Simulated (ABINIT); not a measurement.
Crystal: LaP.

```
CELL_PARAMETERS angstrom
0.00000 3.01250 3.01250
3.01250 0.00000 3.01250
3.01250 3.01250 0.00000
ATOMIC_POSITIONS crystal
La 0.00000 0.00000 0.00000
P 0.50000 0.50000 0.50000
```

Base run:

| Quantity | Value |
| --- | --- |
| Program | ABINIT 10.8.3 (patched build) |
| Functional | WC |
| Potentials or basis | JTH PAW PBE v2.0 |
| Cutoff | 680 eV |
| k mesh | 8 × 8 × 8 |
| Occupations | fermi-dirac, width 0.05 eV |
| Spin | no spin polarisation |

Its results: band gap on the k mesh none (metal or under the smearing width); pressure -1.4 GPa.

Task: The run is repeated on the same cell with these changes: functional from WC to revPBE. What comes out?

Result: Band gap on the k mesh none (metal or under the smearing width); pressure 2.4 GPa.

revPBE binds less tightly than WC, so the same cell stands under more pressure.

Caveats: the PAW data sets were made with another functional, which shifts forces and pressure a little; spin-orbit coupling is left out, which moves the levels of the heavy elements.

Wall-clock times with 2 atoms in the input: revPBE band structure, 2.1 min; WC band structure, 2.7 min. They ran on one thread of Arm Neoverse V2. Launch command: `abinit run.abi > log 2>&1`. The times give a sense of scale, and aren't a controlled comparison. The hosts were shared, so the times are rough.
